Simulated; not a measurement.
# TiSi: equation of state with PBE

Crystal: TiSi.

```xyz
2
Lattice="1.8162 -2.1176 0.0000 1.8162 2.1176 0.0000 0.0000 0.0000 3.8039" Properties=species:S:1:pos:R:3 pbc="T T T"
Ti    1.8162    0.0000    0.0000
Si    0.0000    0.0000    1.9020
```

The cell comes from a database or a generator and needn't be the stable form of this composition.

```
Program             : unnamed code
Task                : equation of state
Functional          : PBE
Potentials or basis : JTH PAW
Cutoff              : 1230 eV
Density cutoff      : 7380 eV
k mesh              : 10 × 10 × 7
Occupations         : fermi-dirac, width 0.05 eV
Spin                : no spin polarisation
```

The equilibrium volume is 14.66 Å³/atom. The bulk modulus at fixed shape and positions is 137 GPa and the pressure derivative of the bulk modulus is 4.0.

Energy against volume, from the lowest point:
```csv
volume (Å³/atom),energy (meV/atom)
13.752,26.62
14.045,11.80
14.337,3.11
14.630,0.00
14.922,1.94
15.215,8.45
15.508,19.08
```

All runs of the series together: 61 s on 2 threads of Arm Neoverse V1, on a shared host.

Caveat: the cell was scaled at fixed shape and fractional positions, which overstates the stiffness of a crystal with free parameters, most of all of layers and chains.
